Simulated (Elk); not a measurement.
# Which element?

Cell vectors (Å):

```
 3.8110  0.0000  0.0000
-1.9055  3.3004  0.0000
 0.0000  0.0000  6.2340
```

```csv
atom,a,b,c
Zn,0.3333,0.6667,0.0000
Zn,0.6667,0.3333,0.5000
X,0.3333,0.6667,0.3850
X,0.6667,0.3333,0.8850
```

Level of theory: LDA, all-electron APW+lo in Elk 11.2.3 with local patches, scalar-relativistic. k mesh 8×8×4, Fermi-Dirac smearing of 0.027 eV, RKmax 7.5, momentum cutoff 8 bohr⁻¹.

Directional Compton profiles J(p) of the electrons in bands (cores left out) of a crystal in the impulse approximation, Kohn-Sham momentum density, no correlation correction, a cell; Cartesian axes as in the cell vectors.

```
Directions : x, y, z
```

```csv
momentum (bohr⁻¹),profile first (bohr)
0,15.43
0.25,14.92
0.5,12.88
0.75,10.42
1,7.199
1.25,5.759
1.5,4.998
1.75,4.324
2,3.7
2.25,3.209
2.5,2.75
2.75,2.307
3,1.939
3.25,1.624
3.5,1.339
3.75,1.092
4,0.902
```

Problem. All X atoms are one element. Which one was computed?

Solution. S; the crystal is ZnS (P6_3mc).

Known limits: the listed cell is idealised, measured hot or off later refinements; wurtzite ZnS is metastable at ambient conditions; this read-out of Elk was held against a second program or published values on a few crystals only; momentum cutoff trims the tails of tight shells; anisotropy of a metal carries mesh noise.

Run time: the Elk run behind this (4 atoms in its input) needed 7.9 min of wall time on 2 threads of Arm Neoverse N1. Launch command: `OMP_NUM_THREADS=2 elk`. The host was shared, so the time is rough.
